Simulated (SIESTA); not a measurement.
TiS3 under changes of volume

One of the cells (18.118 Å³/atom); the others are scaled copies at fixed shape and fractional positions:

```xyz
8
Lattice="4.9476 0.0000 0.0000 0.0000 3.3787 0.0000 -1.1595 0.0000 8.6707" Properties=species:S:1:pos:R:3 pbc="T T T"
Ti    2.5422    2.5340    7.3614
Ti    1.2459    0.8447    1.3093
S     0.1735    2.5340    2.8353
S     3.6146    0.8447    5.8354
S     0.0870    2.5340    8.2250
S     3.7011    0.8447    0.4457
S     2.2896    2.5340    2.8058
S     1.4985    0.8447    5.8649
```

| Item | Value |
| --- | --- |
| Program | SIESTA 5.4.2 |
| Functional | LDA |
| Potentials or basis | PseudoDojo 0.4 standard (LDA files) |
| Basis | DZP (energy shift 0.003 Ry; two zetas on semicore shells) |
| Grid cutoff | 800 Ry |
| Energy shift | 0.003 Ry |
| k mesh | 4 × 6 × 2 |
| Occupations | fermi-dirac, width 0.05 eV |
| Spin | no spin polarisation |

```csv
volume (Å³/atom),energy over the lowest point (meV/atom),pressure (GPa),gap on the mesh (eV),largest force (eV/Å)
17.031,4.39,3.2,0.08,0.667
17.393,0.00,0.7,0.10,0.632
17.756,1.03,-1.6,0.13,0.659
18.118,6.92,-3.6,0.15,0.891
18.480,?,?,?,?
18.843,31.41,-7.1,0.19,1.318
19.205,49.17,-8.6,0.21,1.510
```

Task: What does the run at 18.480 Å³/atom give?

Result: Energy over the lowest point 17.19 meV/atom; pressure -5.5 GPa; gap on the mesh 0.17 eV; largest force 1.111 eV/Å.

Worked out: A Birch-Murnaghan fit of order 3 (a polynomial in V^(-2/3)) to the other rows has its minimum at 17.50 Å³/atom with B0 = V·E''(V) = 112 GPa and B' = 4.1 at fixed shape and positions, which overstates the stiffness. It gives 17.17 meV/atom at 18.480 Å³/atom, against the run's 17.19, and -dE/dV = -5.4 GPa, against -5.5.

Energies are extrapolated to zero smearing.

Caveats: the basis of atomic orbitals isn't converged, which shifts pressures, moduli and gaps; forces of over 1 eV/Å show positions far from the minimum, so gaps and moduli don't describe the material at rest (some runs).

A mesh can miss the band edges.

Cost: 7 timed runs behind this (LDA single point; inputs of 8 atoms) took 2 to 2.4 min of wall time each (median 2.2 min), on one thread of Arm Neoverse V1. Launch command of the longest: `siesta TiS3.fdf > TiS3.out 2>&1`. The hosts were shared, so the times are rough.
